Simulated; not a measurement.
# Field gradients at the nuclei in SiO2

The cell is an entry of the Crystallography Open Database (COD; perhaps a calculated or model structure), its atoms then relaxed with PBE in this cell.

Space group Ima2 (No. 46); a = 10.2170, b = 7.9579, c = 4.9565 Å.

```csv
site,Wyckoff,site symmetry,x,y,z
Si,8c,1,0.8972,0.3580,0.5002
O5,8c,1,0.9194,0.1911,0.3153
O9,4b,m..,0.7500,0.4317,0.4544
O11,4a,..2,0.5000,0.0000,0.9093
```

One atom of each set is listed; the run and its k-mesh use a cell of 12 atoms with edges of 6.93, 6.93, 6.93 Å.

All values are calculated (DFT, PBE, plane waves and PAW (field gradients read without the response of the frozen cores, which leaves them typically 4 to 6 % off), scalar-relativistic, 420 eV cutoff, Γ-centred 5×5×5 k-points, Fermi–Dirac smearing 0.02 eV), not measured.

C_Q = eQV_zz/h, which is 24.18 MHz for Q = 1 b and V_zz = 10²¹ V/m²; η = (V_xx − V_yy)/V_zz. ν_Q = 3|C_Q|/[2I(2I − 1)].

¹⁷O: I = 5/2, Q = -25.58 mb. Q values from Pyykkö, Mol. Phys. 116, 1328 (2018).

**Question.** What field gradients does the calculation give at each kind of site?

**Answer.** 

```csv
site,atoms,first shell,C_Q (MHz),η,ν_Q (MHz)
O5,4,"2 Si at 1.63 Å, angle 136°",-5.65,0.32,0.848
O9,2,"2 Si at 1.63 Å, angle 135°",-5.50,0.35,0.825
O11,2,"2 Si at 1.61 Å, angle 147°",-6.07,0.17,0.910
```

At O5, O9 and O11 V_zz runs parallel to the line that joins its two neighbours (within 1°) in each case.

Si has no stable isotope with a ground-state quadrupole moment in the table, so these sites are left out.

Run time: the run behind this (12 atoms in its input) needed 18 s of wall time on one thread of AMD EPYC 9R45 (Zen 5), with a peak memory of 0.6 GiB. Command: `dft run input.yaml --threads 1 --pin off --max-ram 3072MiB --backend cpu --events-out ev --progress --plain --runs-dir out`. The host was shared with other jobs. The program was a development build.
